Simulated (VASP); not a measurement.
**CsI: single point with PBE**

Crystal: CsI.

```
CELL_PARAMETERS angstrom
0.00000 3.90508 3.90508
3.90508 0.00000 3.90508
3.90508 3.90508 0.00000
ATOMIC_POSITIONS crystal
Cs 0.00000 0.00000 0.00000
I 0.50000 0.50000 0.50000
```

The cell comes from a database or a generator and needn't be the stable form of this composition.

| Property | Result |
| --- | --- |
| Program | VASP 6.6.1 |
| Task | single point |
| Functional | PBE |
| Potentials or basis | VASP PAW PBE potentials, release 64 (Cs_sv, I) |
| Cutoff | 520 eV |
| k mesh | 6 × 6 × 6 |
| Occupations | gaussian, width 0.02 eV |
| Spin | no spin polarisation |

* Pressure: 0.2 GPa
* Band gap on the k mesh: 3.90 eV, direct

Levels at points of the mesh, in eV from the valence-band top:
```csv
k point,band 6,band 7,band 8,band 9,band 10,band 11
"(0.00, 0.00, 0.00)",0.00,0.00,0.00,3.90,5.67,5.67
"(0.50, 0.00, 0.00)",-0.77,-0.33,-0.33,5.86,6.34,7.35
"(0.50, 0.50, 0.00)",-0.29,-0.10,-0.10,4.48,5.87,6.98
```

Run time: 35 s on 1 thread of Intel(R) Xeon(R) Platinum 8488C (Sapphire Rapids) (shared host), peak memory 0.25 GiB.

Caveat: spin-orbit coupling is left out, which moves the levels of the heavy elements.
